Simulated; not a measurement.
**Charge transition levels of the Co on the Sn site in ZnSnO₃, term by term**

Theory: DFT PBE, scalar-relativistic, plane waves, PAW. Run with 420 eV cutoff, 2×2×2 k-mesh, shifted by half a step, Gaussian smearing of 0.01 eV, collinear spin.

Host crystal, relaxed:

```yaml
crystal:
  lattice:
    - [2.67114, 1.54219, 4.73664]
    - [-2.67114, 1.54219, 4.73664]
    - [0.00000, -3.08437, 4.73664]
  atoms:
    - { symbol: Zn, position: [0.28340, 0.28340, 0.28340] }
    - { symbol: Zn, position: [0.78340, 0.78340, 0.78340] }
    - { symbol: Sn, position: [0.00186, 0.00186, 0.00186] }
    - { symbol: Sn, position: [0.50186, 0.50186, 0.50186] }
    - { symbol: O, position: [0.89330, 0.21338, 0.60666] }
    - { symbol: O, position: [0.60666, 0.89330, 0.21338] }
    - { symbol: O, position: [0.21338, 0.60666, 0.89330] }
    - { symbol: O, position: [0.10666, 0.71338, 0.39330] }
    - { symbol: O, position: [0.71338, 0.39330, 0.10666] }
    - { symbol: O, position: [0.39330, 0.10666, 0.71338] }
```

The Co on the Sn site was set at (0.002, 0.002, 0.002) of the host cell, in a supercell of 40 sites (468 Å³), relaxed at fixed cell in each charge q. The host's Kohn–Sham gap is 1.10 eV and its static dielectric constant 18.6 (mean). For each charge: the supercell's free energy over the neutral one with q electrons exchanged at the valence band top, F(q) − F(0) + qE_v; the image-charge term; and the term that aligns the potential far from the defect with the host's.

```tsv
q	F(q) − F(0) + qE_v (eV)	image charge (eV)	alignment (eV)
+1	-0.074	0.148	-0.382
0	0.000	0.000	0.000
-1	0.865	0.148	0.231
```

Question: Add the terms and find the levels between neighbouring charges, ε(q/q′) = [A(q′) − A(q)]/(q − q′), with and without the two corrections.

Answer: A(q): -0.307 eV for +1, 0.000 eV for 0, 1.245 eV for -1.
```csv
level,corrected (eV over E_v),uncorrected (eV)
(+1/0),0.31,0.07
(0/-1),1.24,0.87
```

As a check, a point charge in a simple cubic cell of this volume has q²αe²/(2εL) = 0.142 q² eV (e² = 14.40 eV Å, α = 2.837, L = 7.77 Å); the shape of the real cell and the anisotropy of ε can change it somewhat. The term grows as q², so it pushes donor levels down and acceptor levels up. The program doubts the alignment for q = +1, so levels beside it are uncertain by about that term.

Question: Which of these charges is lowest with the Fermi level at the valence band top, at mid-gap and at the conduction band bottom?

Answer: The line A(q) + qE_F that lies lowest gives the charge: +1 at E_F = 0.00 eV, 0 at E_F = 0.55 eV, 0 at E_F = 1.10 eV. (0/-1) falls outside this Kohn–Sham gap, so the change of charge isn't reached within it; the real gap is usually wider and may hold a localised level, while a level that comes from a carrier in the host's bands only marks the band edge and moves with it. Without the alignment that the program doubts, the level (+1/0) would lie at -0.07 eV, outside the gap, so these runs don't decide whether the defect changes charge there. Charges beyond those computed could lie lower near the band edges.

Question: The neutral defect forms at 3.51 eV with atoms taken from and returned to the elements. What are the formation energies at those three Fermi levels, and what share of sites would hold the defect at 1200 K with E_F at mid-gap, if the host still stood at that temperature?

Answer: E_f = E_f(0) + A(q) + qE_F = 3.20, 3.51, 3.51 eV. In the dilute limit the share is exp(−E_f/k_BT) = exp(−3.506/0.1034) = 1.9×10⁻¹⁵, leaving out degeneracy and vibrational entropy. Both elements stand at their elemental potentials, a limit that the host or competing compounds often put out of reach. The small cell and the narrow Kohn–Sham gap leave errors of tenths of an eV or more, which change the share by orders of magnitude.

Timing: 8 of the runs behind this (inputs of 2 to 40 atoms) took 6.6 s to 5.4 min of wall time each (median 42 s), on 1 to 4 threads of Arm Neoverse V2 (where recorded). Among them: PBE single point, 13 s on 4 threads; PBE relaxation (3 runs), 4.1 to 5.4 min each on 4 threads. Launch command of the longest: `dft run input.yaml --threads 4 --pin off --max-ram 10240MiB --backend cpu --events-out ev --progress --plain --runs-dir out`. The times give a sense of scale, and aren't a controlled comparison. Some machines were shared with other jobs. The program was a development build.
